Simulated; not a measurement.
Input, command and steps of a relaxation.

```yaml
crystal:
  lattice:
    - [0.0, 4.19603097, 4.19603097]
    - [4.19603097, 0.0, 4.19603097]
    - [4.19603097, 4.19603097, 0.0]
  atoms:
    - { symbol: Cs, position: [0.75, 0.75, 0.75] }
    - { symbol: Li, position: [0.5, 0.5, 0.5] }
    - { symbol: Mo, position: [0.25, 0.25, 0.25] }
    - { symbol: O, position: [0.88636748, 0.37121084, 0.37121084] }
    - { symbol: O, position: [0.37121084, 0.37121084, 0.88636748] }
    - { symbol: O, position: [0.37121084, 0.88636748, 0.37121084] }
    - { symbol: O, position: [0.37121084, 0.37121084, 0.37121084] }
basis:
  ecutwfc: 420
kpoints:
  mp_grid: { grid: [4, 4, 4] }
hamiltonian:
  xc: pbe
  dispersion: d3bj
  hubbard: { sites: [{ species: Mo, l: d, u_eff: 4.38 }] }
scf:
  occupations: { method: gaussian, width: 0.02 }
output:
  forces: true
  stress: true
  eigenvalues: true
relax:
  adjacent_minimum: "off"
  f_tol: 0.02
  max_steps: 70
  cell: { stress_tol: 0.1 }
```

```bash
dft run input.yaml --threads 2 --pin off --max-ram 5120MiB --backend cpu --events-out ev --progress --plain --runs-dir out
```

Method: DFT PBE+U+D3(BJ), scalar-relativistic, plane waves, PAW.

Of 4 frames 4 are shown, positions in Å and forces in eV/Å; the SCF threshold varies from step to step. Steps run on the plane waves of an earlier cell, with a Pulay correction in the pressure. The basis is chosen afresh for the last frame, the zero of the energies, and can be on the way; energy and pressure step there, also at an unchanged geometry.

```xyz
7
Lattice="0.0000 4.1960 4.1960 4.1960 0.0000 4.1960 4.1960 4.1960 0.0000" Properties=species:S:1:pos:R:3:forces:R:3 pbc="T T T" step=1 free_energy_over_end_meV_per_atom=2.09 pressure_GPa=1.63
Cs    6.2940    6.2940    6.2940    0.0000    0.0000    0.0000
Li    4.1960    4.1960    4.1960    0.0000    0.0000    0.0000
Mo    2.0980    2.0980    2.0980    0.0000    0.0000    0.0000
O     3.1152    5.2768    5.2768    0.2530   -0.2530   -0.2530
O     5.2768    5.2768    3.1152   -0.2530   -0.2530    0.2530
O     5.2768    3.1152    5.2768   -0.2530    0.2530   -0.2530
O     3.1152    3.1152    3.1152    0.2530    0.2530    0.2530
7
Lattice="0.0000 4.2130 4.2130 4.2130 0.0000 4.2130 4.2130 4.2130 0.0000" Properties=species:S:1:pos:R:3:forces:R:3 pbc="T T T" step=2 free_energy_over_end_meV_per_atom=0.75 pressure_GPa=0.26
Cs    6.3195    6.3195    6.3195    0.0000    0.0000    0.0000
Li    4.2130    4.2130    4.2130    0.0000    0.0000    0.0000
Mo    2.1065    2.1065    2.1065    0.0000    0.0000    0.0000
O     3.1295    5.2965    5.2965   -0.0040    0.0040    0.0040
O     5.2965    5.2965    3.1295    0.0040    0.0040   -0.0040
O     5.2965    3.1295    5.2965    0.0040   -0.0040    0.0040
O     3.1295    3.1295    3.1295   -0.0040   -0.0040   -0.0040
7
Lattice="0.0000 4.2204 4.2204 4.2204 0.0000 4.2204 4.2204 4.2204 0.0000" Properties=species:S:1:pos:R:3:forces:R:3 pbc="T T T" step=3 free_energy_over_end_meV_per_atom=0.86 pressure_GPa=0.03
Cs    6.3306    6.3306    6.3306    0.0000    0.0000    0.0000
Li    4.2204    4.2204    4.2204    0.0000    0.0000    0.0000
Mo    2.1102    2.1102    2.1102    0.0000    0.0000    0.0000
O     3.1337    5.3071    5.3071   -0.0110    0.0110    0.0110
O     5.3071    5.3071    3.1337    0.0110    0.0110   -0.0110
O     5.3071    3.1337    5.3071    0.0110   -0.0110    0.0110
O     3.1337    3.1337    3.1337   -0.0110   -0.0110   -0.0110
7
Lattice="0.0000 4.2204 4.2204 4.2204 0.0000 4.2204 4.2204 4.2204 0.0000" Properties=species:S:1:pos:R:3:forces:R:3 pbc="T T T" step=4 free_energy_over_end_meV_per_atom=0.00 pressure_GPa=0.10
Cs    6.3306    6.3306    6.3306    0.0000    0.0000    0.0000
Li    4.2204    4.2204    4.2204    0.0000    0.0000    0.0000
Mo    2.1102    2.1102    2.1102    0.0000    0.0000    0.0000
O     3.1337    5.3071    5.3071   -0.0110    0.0110    0.0110
O     5.3071    5.3071    3.1337    0.0110    0.0110   -0.0110
O     5.3071    3.1337    5.3071    0.0110   -0.0110    0.0110
O     3.1337    3.1337    3.1337   -0.0110   -0.0110   -0.0110
```

The run took 11 s on 2 threads of Arm Neoverse V1, with other jobs on the host, peak memory 0.44 GiB.